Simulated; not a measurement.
Method: DFT PBE, scalar-relativistic, plane waves, PAW. Settings: cutoff 420 eV, Γ-centred meshes spaced at most about 0.3 Å⁻¹ (2π included), Gaussian smearing. No spin polarisation.

Temperature and zero-point effects are left out.

Compare these two cells of SiS₂, each relaxed at this level.

A. Space group Ibam (No. 72), orthorhombic, a = 6.371 Å, b = 11.106 Å, c = 5.592 Å. Si has 4 S at 2.15 Å and 2 Si at 2.80 Å; S is surrounded by 2 Si at 2.15 Å.

B. Space group P1 (No. 1), triclinic, a = 7.496 Å, b = 8.312 Å, c = 8.316 Å, α = 91.4°, β = 90.0°, γ = 93.8°. Around Si on its first site lie 4 S at 2.13–2.15 Å; around Si on its second site lie 4 S at 2.13–2.17 Å; Si on its third site has 4 S at 2.14–2.17 Å; around Si on its fourth site lie 4 S at 2.15–2.19 Å; S on its first site has 2 Si at 2.13–2.16 Å; 10 more sites not described.

Problem. Which would you expect to be lower, and how large is the difference?

Solution. A is lower, by 157 meV/atom. A has space group Ibam (No. 72), 33.0 Å³/atom and a gap of 3.09 eV on its mesh; B has space group P1 (No. 1), 34.5 Å³/atom and a gap of 2.71 eV. Origin: A, reached from a cell as deposited in COD, among other starts; B, invented, then shaken at random and relaxed again. Shaken at random and relaxed again, A came back. Checks on A: phonons real on a 2×2×2 q mesh, imaginary between its points (to 7i cm⁻¹, which can come from the interpolation).

No dispersion correction is applied, so the spacing and binding between layers, chains or molecules are poorly described (Ibam), and this can change margins and order among such cells. Kohn–Sham gaps at this level usually fall short of measured ones. Cells without such a test can be saddle points.
